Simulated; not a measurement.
AgI (Iodargyrite): the effect of functional

AgI (Iodargyrite):

```xyz
4
Lattice="4.6504 0.0000 0.0000 -2.3252 4.0274 0.0000 0.0000 0.0000 7.6190" Properties=species:S:1:pos:R:3 pbc="T T T"
I     0.0000    2.6849    3.8095
I     2.3252    1.3425    0.0000
Ag    0.0000    2.6849    0.9905
Ag    2.3252    1.3425    4.7999
```

The cell isn't the ideal one: volume scaled by 1.04.

Alike in all runs:

* Program: an electronic-structure code
* Task: single point
* Potentials or basis: built-in PAW
* k mesh: 7 × 7 × 4
* Occupations: fermi-dirac, width 0.05 eV
* Spin: no spin polarisation

```csv
functional,cutoff,gap on the mesh (eV),pressure (GPa)
PBEsol,420 eV (not typed: the program's choice for these potentials),?,?
r2SCAN,500 eV (not typed: the program's choice for these potentials),1.87,-0.1
LDA,420 eV (not typed: the program's choice for these potentials),1.09,-3.4
PBE,420 eV (not typed: the program's choice for these potentials),1.37,0.6
```

What does the run with functional PBEsol give?

gap on the mesh 1.24 eV; pressure -1.8 GPa.

Caveats: odd divisions of the mesh miss points on the zone boundary, where band edges often lie, so the gap on the mesh can be too wide; spin-orbit coupling is left out, which moves the levels of the heavy elements; the PAW data sets come from PBE, with cores solved anew for the run's functional, which leaves a small shift of forces and pressure (some runs).

Wall-clock times with 4 atoms in the input: LDA single point, 7.3 s; PBEsol single point, 7.4 s; PBE single point, 12 s; r2SCAN single point, 16 s. They ran on 2 threads of Intel Xeon at 2.7 GHz. Launch command: `dft run input.yaml --threads 2 --pin off --max-ram 5632MiB --backend cpu --events-out ev --progress --plain --runs-dir out`. This isn't a like-for-like benchmark. The hosts were shared with other jobs. The program was a development build.
